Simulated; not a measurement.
# SiC (F-43m): phonons and dielectric response, part 2 of 2

Aim: the lattice vibrations of SiC (F-43m) at its relaxed cell, and whether any of them is unstable, with its dielectric response.

DFT r²SCAN, scalar-relativistic, plane waves, PAW. The steps go on from the part before.

## (4) Phonons from displacements in a 2×2×2 supercell

The COD entry's cell or inner coordinates are ideal or old and differ from later refinements, so a difference from it is no clean test against experiment.

Contents of input.yaml:

```yaml
crystal:
  lattice:
    - [0.0, 2.1781342462, 2.1781342462]
    - [2.1781342462, 0.0, 2.1781342462]
    - [2.1781342462, 2.1781342462, 0.0]
  atoms:
    - { symbol: Si, position: [0.0, 0.0, 0.0] }
    - { symbol: C, position: [0.75, 0.75, 0.75] }
basis:
  ecutwfc: 500
  ecutrho_ratio: 4
kpoints:
  mp_grid: { grid: [10, 10, 10] }
hamiltonian:
  xc: r2scan
scf:
  occupations: { method: gaussian, width: 0.05 }
output: {}
phonons:
  method: fd
  supercell: [2, 2, 2]
  qpath:
    path:
      - [[0.0, 0.0, 0.0], [-0.5, -0.5, 0.0], [-0.375, -0.375, 0.25]]
      - [[-0.375, 0.0, 0.375], [0.0, 0.0, 0.0], [0.0, 0.0, 0.5], [-0.5, -0.25, 0.25], [-0.5, -0.5, 0.0]]
    npoints: 6
  temperatures: { t_min: 0, t_max: 1000, t_step: 100 }
```

Launch:

```console
> dft run input.yaml --threads 4 --pin off --max-ram 7168MiB --backend cpu --events-out ev --progress --plain --runs-dir out
```

Standard output:

```text
Warning: phonons: the dynamical matrix that this run interpolates holds no multipole term above the dipole-dipole one, and a site of this crystal is no centre of inversion, so its interpolated transverse optical and acoustic branches and sound speeds can stay off near Gamma, and the density of states and the thermodynamics with them. What a run solves at a wave vector of phonons.qpoints, Gamma apart, where the deck admits one, is free of this, and under fd what a larger phonons.supercell samples
Warning: RAYON_NUM_THREADS=4 ignored (pool sized by the plan → 4); use --threads N
Engine: dft, x86_64-unknown-linux-gnu
Pseudopotentials: kind: paw
Pseudopotential: Si, paw, valence charge 4, recommended cutoff 500 eV (meta_gga), Si.paw
Pseudopotential: C, paw, valence charge 4, recommended cutoff 500 eV (meta_gga), C.paw
Functional definition: r2SCAN
  parameter k0 = 0.174
  parameter k1 = 0.065
  parameter a1 = 4.9479
  exchange = r2scan_x(k0 = k0, k1 = k1, a1 = a1)
  correlation = r2scan_c
Crystal: 16 atoms, lattice volume = 165.338 Å³
Basis set: ecut = 500 eV, 4279 PW (Γ), exchange–correlation on 225×225×225 points (125 copies of the dense FFT grid, shifted against one another)
Bands: 39, of which v1, the nominal top of the filled ones, is band 32 counted from 1 (31 counted from 0)
Symmetry: 192 space group operations
k-points: 10 of 125 (time reversal used)
Non-local potential: Si, projectors of the file, l = 0: 2, l = 1: 2, l = 2: 2
Non-local potential: C, projectors of the file, l = 0: 2, l = 1: 2, l = 2: 1
PAW form: soft (Blöchl's): semilocal exchange-correlation on the pseudo side does not see the compensation charge
PAW frozen core: Si, regenerated for the run's functional (the file was generated under x = pbe(κ = 0.804, μ = 0.2195149727645171), c = pbe(β = 0.06672455060314922))
PAW frozen core: C, regenerated for the run's functional (the file was generated under x = pbe(κ = 0.804, μ = 0.2195149727645171), c = pbe(β = 0.06672455060314922))
PAW one-centre angular grid: Si, 302 points (default); XC on 160 Gauss nodes
PAW one-centre angular grid: C, 302 points (default); XC on 239 of its mesh's 2573 points in the sphere
Initial density: handed on by an earlier stage of this run
Initial wavefunctions: those handed on with the density
Functional: x = r2scan, c = r2scan; τ floored in thin density (d = 2e-4 eV/Å³)
SCF iter   1: F=—  HF=-7130.671300 eV  |F-HF|=—  |Δ(HF+E_count)|=         —  Δρ=4.49e-8  dr2=2.93e-12  dr2_τ=3.41e-14  ethr=1.00e-12  ⟨swp⟩=6.7  Hψ=1296  notcnv=0
preconditioner: auto → Resta (q_TF=auto, 2.329 Å⁻¹)  ε∞=5.2  [insulator: Δε(μ)=1.713 eV  Ē_g=11.208 eV  σ=0.050 eV  W_gap=1.00  n_scr=26 (ndim 8)  ℏωp=23.1 eV  f_vac=0.000  D(μ)=0.00/eV (n_scr^D=0)  ε∞_Penn≈5.2]
SCF iter   2: F=-7130.671300 eV  HF=-7130.671300 eV  |F-HF|=0.00e0  |Δ(HF+E_count)|=  4.55e-12  Δρ=2.62e-8  dr2=7.54e-13  dr2_τ=2.55e-14  ethr=1.00e-12  ⟨swp⟩=3.0  Hψ=1052  notcnv=0
SCF 1 converged in 2 iterations: F = -7130.671300 eV  dr2 = 7.54e-13
iter 1 solved again at ethr=1.00e-12 eV; its pass at ethr=3.10e-3 eV (dr2=2.16e-12 eV) is discarded
SCF iter   1: F=—  HF=-7130.671300 eV  |F-HF|=—  |Δ(HF+E_count)|=         —  Δρ=2.61e-8  dr2=7.60e-13  dr2_τ=2.47e-14  ethr=1.00e-12  ⟨swp⟩=2.8  Hψ=1763  notcnv=0
SCF iter   2: F=-7130.671300 eV  HF=-7130.671300 eV  |F-HF|=3.64e-12  |Δ(HF+E_count)|=  7.28e-12  Δρ=1.60e-8  dr2=2.51e-13  dr2_τ=6.51e-15  ethr=1.00e-12  ⟨swp⟩=3.1  Hψ=1013  notcnv=0
SCF 2 converged in 2 iterations: F = -7130.671300 eV  dr2 = 2.51e-13
Crystal: 2 atoms, lattice volume = 20.667 Å³
Basis set: ecut = 500 eV, 531 PW (Γ), exchange–correlation on 96×96×96 points (64 copies of the dense FFT grid, shifted against one another)
Bands: 8, of which v1, the nominal top of the filled ones, is band 4 counted from 1 (3 counted from 0)
Symmetry: 24 space group operations
k-points: 47 of 1000 (time reversal used)
Initial density: read from a saved state, or passed on in memory by an earlier SCF of this step, an earlier step, the calling program or the single point that the run made first
Initial wavefunctions: pseudopotential atomic-orbital guess
iter 1 solved again at ethr=3.86e-8 eV; its pass at ethr=3.10e-3 eV (dr2=3.09e-6 eV) is discarded
SCF iter   1: F=—  HF=-891.333913 eV  |F-HF|=—  |Δ(HF+E_count)|=         —  Δρ=4.35e-7  dr2=2.65e-11  dr2_τ=2.88e-12  ethr=3.86e-8  ⟨swp⟩=3.0  Hψ=4271  notcnv=0
eigensolver tolerance schedule: the retry pair's looser diagonalisation over-reported the residual by 116327.65 of it (diagonalisation noise at an unbounded share of the residual, at the tolerance the schedule requests for it); recorded, not acted on — ethr = c·dr2/N_el stays at c = 1.0e-1
preconditioner: auto → none  [insulator: Δε(μ)=1.713 eV  Ē_g=14.998 eV  σ=0.050 eV  W_gap=1.00  n_scr=0 (ndim 8)  ℏωp=23.1 eV  f_vac=0.000  D(μ)=0.00/eV (n_scr^D=0)  ε∞_Penn≈3.4]
SCF iter   2: F=-891.333913 eV  HF=-891.333913 eV  |F-HF|=4.55e-13  |Δ(HF+E_count)|=   1.50e-9  Δρ=5.62e-8  dr2=6.18e-13  dr2_τ=6.84e-13  ethr=1.00e-12  ⟨swp⟩=5.0  Hψ=1668  notcnv=0
SCF 3 converged in 2 iterations: F = -891.333913 eV  dr2 = 6.18e-13
k-points: 171 of 1000 (irreducible under 4 space group operations, time reversal used)
iter 1 solved again at ethr=4.02e-8 eV; its pass at ethr=3.10e-3 eV (dr2=3.22e-6 eV) is discarded
SCF iter   1: F=—  HF=-891.333912 eV  |F-HF|=—  |Δ(HF+E_count)|=         —  Δρ=1.35e-7  dr2=2.49e-12  dr2_τ=7.74e-13  ethr=4.02e-8  ⟨swp⟩=2.8  Hψ=13644  notcnv=0  defer=330
eigensolver tolerance schedule: the retry pair's looser diagonalisation over-reported the residual by 1291587.08 of it (diagonalisation noise at an unbounded share of the residual, at the tolerance the schedule requests for it); recorded, not acted on — ethr = c·dr2/N_el stays at c = 1.0e-1
preconditioner: auto → none  [insulator: Δε(μ)=1.713 eV  Ē_g=14.998 eV  n_scr=0 (ndim 8)  ℏωp=23.1 eV  f_vac=0.000  ε∞_Penn≈3.4]
[... 2 lines left out ...]
SCF 4 converged in 3 iterations: F = -891.333913 eV  dr2 = 7.80e-13
NSCF: frozen V_eff on 2 k-points
DFPT response loops at Γ: preconditioner auto → none (the input reference at scf.mixing.eps_inf says where Resta's filter doesn't serve); β = 0.50; Broyden in place of MSR1
Symmetry: 4 space group operations
k-points: 27 of 125 (time reversal used)
[... 2 lines left out ...]
preconditioner: auto → Resta (q_TF=auto, 2.329 Å⁻¹)  ε∞=5.2  [insulator: Δε(μ)=1.709 eV  Ē_g=11.208 eV  σ=0.050 eV  W_gap=1.00  n_scr=26 (ndim 8)  ℏωp=23.1 eV  f_vac=0.000  D(μ)=0.00/eV (n_scr^D=0)  ε∞_Penn≈5.2]
[... 6 lines left out ...]
SCF 5 converged in 7 iterations: F = -7130.671216 eV  dr2 = 1.60e-12
Symmetry: 6 space group operations
k-points: 19 of 125 (time reversal used)
[... 2 lines left out ...]
preconditioner: auto → Resta (q_TF=auto, 2.329 Å⁻¹)  ε∞=5.2  [insulator: Δε(μ)=1.712 eV  Ē_g=11.208 eV  σ=0.050 eV  W_gap=1.00  n_scr=26 (ndim 8)  ℏωp=23.1 eV  f_vac=0.000  D(μ)=0.00/eV (n_scr^D=0)  ε∞_Penn≈5.2]
[... 1 line left out ...]
SCF iter   3: F=—  HF=-7130.671224 eV  |F-HF|=—  |Δ(HF+E_count)|=   6.29e-5  Δρ=6.37e-6  dr2=4.04e-8  dr2_τ=3.14e-9  ethr=6.44e-9  ⟨swp⟩=2.0  Hψ=1249  notcnv=0  defer=27
SCF iter   4: F=—  HF=-7130.671224 eV  |F-HF|=—  |Δ(HF+E_count)|=   2.91e-8  Δρ=2.03e-6  dr2=4.97e-9  dr2_τ=4.96e-10  ethr=6.31e-11  ⟨swp⟩=2.0  Hψ=1306  notcnv=0  defer=27
SCF iter   5: F=—  HF=-7130.671224 eV  |F-HF|=—  |Δ(HF+E_count)|=   2.35e-9  Δρ=3.60e-7  dr2=2.52e-10  dr2_τ=4.65e-11  ethr=7.76e-12  ⟨swp⟩=2.0  Hψ=1314  notcnv=0  defer=27
SCF iter   6: F=—  HF=-7130.671224 eV  |F-HF|=—  |Δ(HF+E_count)|=  1.82e-12  Δρ=8.18e-8  dr2=8.22e-12  dr2_τ=5.10e-13  ethr=1.00e-12  ⟨swp⟩=2.9  Hψ=1429  notcnv=0  defer=27
SCF iter   7: F=-7130.671224 eV  HF=-7130.671224 eV  |F-HF|=5.46e-12  |Δ(HF+E_count)|=    0.00e0  Δρ=1.23e-8  dr2=2.45e-13  dr2_τ=8.91e-15  ethr=1.00e-12  ⟨swp⟩=5.0  Hψ=3214  notcnv=0
SCF 6 converged in 7 iterations: F = -7130.671224 eV  dr2 = 2.45e-13
iter 1 solved again at ethr=7.43e-12 eV; its pass at ethr=3.10e-3 eV (dr2=4.76e-9 eV) is discarded
SCF iter   1: F=—  HF=-7130.671225 eV  |F-HF|=—  |Δ(HF+E_count)|=         —  Δρ=1.52e-6  dr2=2.53e-9  dr2_τ=8.50e-9  ethr=7.43e-12  ⟨swp⟩=2.9  Hψ=3535  notcnv=0  defer=26
SCF iter   2: F=—  HF=-7130.671225 eV  |F-HF|=—  |Δ(HF+E_count)|=  4.83e-10  Δρ=6.59e-7  dr2=3.61e-10  dr2_τ=9.28e-11  ethr=3.95e-12  ⟨swp⟩=2.2  Hψ=1206  notcnv=0  defer=26
SCF iter   3: F=—  HF=-7130.671225 eV  |F-HF|=—  |Δ(HF+E_count)|=  5.46e-12  Δρ=1.75e-7  dr2=2.93e-11  dr2_τ=2.00e-12  ethr=1.00e-12  ⟨swp⟩=2.6  Hψ=1235  notcnv=0  defer=26
SCF iter   4: F=-7130.671225 eV  HF=-7130.671225 eV  |F-HF|=3.64e-12  |Δ(HF+E_count)|=  9.09e-13  Δρ=1.75e-8  dr2=6.01e-13  dr2_τ=1.38e-13  ethr=1.00e-12  ⟨swp⟩=6.0  Hψ=3606  notcnv=0
SCF 7 converged in 4 iterations: F = -7130.671225 eV  dr2 = 6.01e-13
SCF converged after 2 iterations
Free energy (F): -7130.671300 eV
Harris-Foulkes:  -7130.671300 eV  (|F-HF|=3.64e-12)
Internal energy: -7130.671300 eV  (E = F + TS)
E sigma→0 (E₀):  -7130.671300 eV
Fermi energy:    10.232893 eV
--- Per-component energies (eV) ---
  E_band       = 204.504331
  E_kinetic    = 1088.315057
  E_local      = -828.428260  (includes V_loc(G=0)·N_el)
  E_nonlocal   = 402.971305
  E_hartree    = 259.674124
  E_xc         = -810.869912
  E_vxc        = -949.105719  (∫ρ·V_xc dr)
  E_paw        = -4962.348229  (= ΣΔE_a)
  E_vpaw       = -73.146610  (= ΣTr[D̂ρ^β])
  E_aug_tail   = 0.000065  (compensation charges beyond the density's cutoff)
  E_vtau       = 44.550241  (kinetic-family band-sum trace: ∫τ·v_τ [+ j·A + Jᵃ·Aᵃ] dr)
  E_ewald      = -2279.175796
  E_core_change = -0.809654  (= ΣΔE_core)
  E_smearing   = -0.000000  (= −TS)
  E_closure    = -0.000000  (closes the sum)
  Σ components = -7130.671300   (vs F -7130.671300, Δ=0.00e0)
--- Forces (eV/Å), atoms counted from 1 ---
  atom   1  Si    -0.00000000     0.00000000    -0.00000000
  atom   2  C      0.00000000     0.00000000    -0.00000000
  atom   3  Si    -0.00000000     0.00000000    -0.00000000
  atom   4  C      0.00000000     0.00000000    -0.00000000
  atom   5  Si    -0.00000000     0.00000000    -0.00000000
  atom   6  C      0.00000000    -0.00000000    -0.00000000
  atom   7  Si    -0.00000000     0.00000000    -0.00000000
  atom   8  C      0.00000000     0.00000000    -0.00000000
  atom   9  Si    -0.00000000    -0.00000000    -0.00000000
  atom  10  C      0.00000000     0.00000000    -0.00000000
  atom  11  Si    -0.00000000    -0.00000000    -0.00000000
  atom  12  C      0.00000000    -0.00000000    -0.00000000
  atom  13  Si    -0.00000000     0.00000000    -0.00000000
  atom  14  C      0.00000000    -0.00000000    -0.00000000
  atom  15  Si    -0.00000000    -0.00000000     0.00000000
  atom  16  C      0.00000000    -0.00000000    -0.00000000
  max |Σ_I F_I| component: 7.08e-16 eV/Å
--- Band table (eV; the first three rows and the last of 10) ---
  k-point 0: bands = ["-6.8136", "-3.1841", "-3.1841", "-3.1841", "-3.1841", "-1.7185", "-1.7185", "-1.7185", "0.5501", "0.5501", "0.5501", "0.5501", "1.3192", "1.3192", "1.3192", "6.0419", "6.0419", "6.0419", "6.0419", "6.0419", "6.0419", "8.2710", "8.2710", "8.2710", "8.2710", "8.2710", "8.2710", "8.2710", "8.2710", "9.3762", "9.3762", "9.3762", "11.0896", "11.0896", "11.0896", "14.1999", "14.1999", "14.1999", "15.3652"]
  k-point 1: bands = ["-6.6110", "-3.8994", "-3.1330", "-3.1330", "-3.1330", "-2.0285", "-2.0285", "-2.0285", "0.8470", "0.8470", "0.8470", "1.5945", "1.8011", "1.8011", "1.8011", "5.4024", "5.4024", "5.4024", "6.1997", "6.1997", "6.1997", "7.5034", "7.5034", "7.5034", "7.9699", "7.9699", "7.9699", "8.3264", "8.3520", "8.3520", "9.2366", "9.2366", "11.7491", "11.7491", "11.7491", "14.9233", "14.9233", "14.9233", "15.4587"]
  k-point 2: bands = ["-6.0131", "-5.0611", "-2.9394", "-2.9394", "-2.9394", "-2.5522", "-2.5522", "-2.5522", "1.6174", "1.6174", "1.6174", "2.2945", "2.2945", "2.2945", "3.7099", "4.8793", "4.8793", "4.8793", "5.9749", "5.9749", "5.9749", "6.1158", "6.6501", "6.6501", "6.6501", "7.3083", "7.3083", "7.3083", "8.5829", "8.5829", "8.9152", "8.9152", "12.9177", "12.9177", "12.9177", "14.2446", "14.2446", "14.2446", "15.7354"]
  k-point 9: bands = ["-5.4889", "-4.5566", "-4.5566", "-4.2341", "-2.5585", "-2.5585", "-2.2523", "-1.8285", "2.0102", "2.0102", "2.0627", "2.3729", "3.6118", "3.9186", "3.9186", "4.2315", "4.3664", "4.5421", "4.5421", "5.7765", "5.7993", "6.2368", "6.2544", "6.5368", "6.5368", "6.9553", "6.9553", "7.1624", "7.2512", "8.1462", "8.1462", "8.5655", "13.9666", "14.1145", "14.7902", "14.9541", "14.9541", "15.6088", "15.6088"]
--- Phonons: 3 displaced members + reference (amplitude 0.0025 Å, Σ member SCF iterations 18) ---
  symmetry images taken by strict's conditions (phonons.symmetry_images: auto; settled by no image being taken that strict refuses)
  ASR residual: 2.498e-4 → 0.000e0 eV/Å²; symmetrization residual: 5.242e-5 eV/Å²
  largest component of a force at the reference: 2.3e-16 eV/Å
  ASR residual per site (eV/Å²): 2.50e-4 1.75e-5
  Γ frequencies (cm⁻¹): 0.00 0.00 0.00 798.62 798.62 798.62
  Unit cell's response to a homogeneous field, on a k mesh of 10×10×10: 1 representative field direction (Σ response iterations 7)
  ε∞ (high-frequency dielectric tensor):
        6.507907     0.000000     0.000000
       -0.000000     6.507907     0.000000
        0.000000    -0.000000     6.507907
  ε⁰ (static dielectric tensor): not given — the deck does not say what the cell's rigid motions are, and on a molecule in a box or a wire the rigid rotations would enter the sum over the modes at Γ. For a crystal or a slab, whose only rigid motions are the translations, set phonons.rigid_motions: translations.
  Born effective charges Z* (e; rows j = field, columns β = displacement):
    site 0:
         2.71960   -0.00000    0.00000
         0.00000    2.71960   -0.00000
         0.00000   -0.00000    2.71960
    site 1:
        -2.71960    0.00000   -0.00000
        -0.00000   -2.71960    0.00000
        -0.00000    0.00000   -2.71960
  Z* charge neutrality: 1.002e-5 e pre-enforcement
  k-mesh period / interband length: 30.8 Å / 1.97 Å = 15.67 at k = (0.0000, -0.5000, -0.5000), direct gap 5.048 eV — 14 or more, which is no proof of convergence
  optical modes at Γ without the LO–TO term, one row a degenerate level:
      ω (cm⁻¹)  modes    IR ((D/Å)²/amu)
        798.62      3            60.8473
  optical modes at Γ + LO–TO along q̂ = [1.0000, 0.0000, 0.0000]:
      ω (cm⁻¹)  modes    IR ((D/Å)²/amu)
        798.62      2            40.5648
        979.50      1            20.2824
  optical modes at Γ + LO–TO along q̂ = [0.0000, 1.0000, 0.0000]:
      ω (cm⁻¹)  modes    IR ((D/Å)²/amu)
        798.62      2            40.5648
        979.50      1            20.2824
  optical modes at Γ + LO–TO along q̂ = [0.0000, 0.0000, 1.0000]:
      ω (cm⁻¹)  modes    IR ((D/Å)²/amu)
        798.62      2            40.5648
        979.50      1            20.2824
  density of states and harmonic sums: on the 24×24×24 q-mesh, interpolated from the force constants of a 2×2×2 supercell (with the dipole–dipole term)
  largest difference from the sums on the solved wave vectors: F 3.11e-2 eV, S 6.39e-5 and C_V 3.18e-5 eV/K
  zero-point energy: 0.222683 eV/cell   skipped modes (ω ≤ 0): 3   left out of the sums: 3.62e-5 of the cell's modes: C_V's classical limit lies that fraction below 3 k_B per atom; for a crystal, a wire or a layer, F and S can be off by more, and a phonons.interpolated_qmesh denser along its periods is the remedy for the sampling
```

Run time: 69 s. Hardware: 4 threads of Intel Xeon at 2.50GHz (Skylake/Cascade Lake), shared host; peak memory 1.3 GiB.

From the phonon band file, in cm⁻¹ (a minus sign marks an imaginary frequency):

```
point              frequencies
    Γ        0 0 0 799 799 980
    X  378 378 644 764 764 834
    U  353 477 582 764 776 815
    K  353 477 582 764 776 815
    L  272 272 622 770 770 844
    W  402 483 556 772 775 804
```

Density of modes, averaged over bins:

frequency (cm⁻¹), 1000 × modes per cm⁻¹ and a bar:
```
       30        0.1 
       93        0.5 
      148        1.3 #
      195        2.4 ###
      242        4.7 #####
      289        9.1 ##########
      335       10.2 ###########
      382        8.8 #########
      429        5.7 ######
      476        5.2 #####
      523        3.8 ####
      570        9.4 ##########
      617        2.6 ###
      664        0.0 
      711        0.0 
      758       28.4 ##############################
      805       21.0 ######################
      852        8.1 #########
      899        4.0 ####
      946        2.2 ##
```

Harmonic sums per atom, from interpolated modes (they differ by up to 16 meV in F from the sums on the solved wave vectors alone):

```tsv
T (K)	F_vib (meV)	S (k_B)	C_V (k_B)
0	111.3	0.00	0.00
100	111.1	0.09	0.27
200	108.8	0.49	0.97
300	102.3	1.01	1.61
400	91.3	1.54	2.04
500	75.9	2.03	2.32
600	56.5	2.47	2.50
700	33.6	2.86	2.61
800	7.4	3.21	2.70
900	-21.7	3.54	2.76
1000	-53.5	3.83	2.80
```

## (5) Summary of results

The summary covers parts 1 to 2.

```
                                   quantity                value
                  ε∞ (mean of the diagonal)                 6.52
                                         ε0                 9.80
        Born charges (mean of the diagonal)  Si +2.72; C -2.72 e
optical modes at Γ, without LO–TO splitting             799 cm⁻¹
                       strongest peak of ε2      25.0 at 7.50 eV
                  ε∞, independent particles                 6.54
                          highest frequency        980 cm⁻¹ at Γ
                            imaginary modes  none beyond 15 cm⁻¹
                          zero-point energy       111.3 meV/atom
```

What this shows: The lattice adds 3.3 to the electrons' 6.5 in the static dielectric constant. The long-range field lifts the highest mode from 799 to 979 cm⁻¹ (LO–TO splitting). On this grid of 0.25 eV, ε2 first passes 0.5 at 5.25 eV and peaks at 7.50 eV. The onset follows the calculated direct gap (5.05 eV on the mesh), and excitons are left out. No branch is imaginary beyond noise, so the structure is dynamically stable along this path. Points that don't fit the supercell are interpolated.

The gaps are Kohn-Sham values of a semilocal functional, not quasiparticle or optical gaps. Such gaps usually fall short of the measured ones.
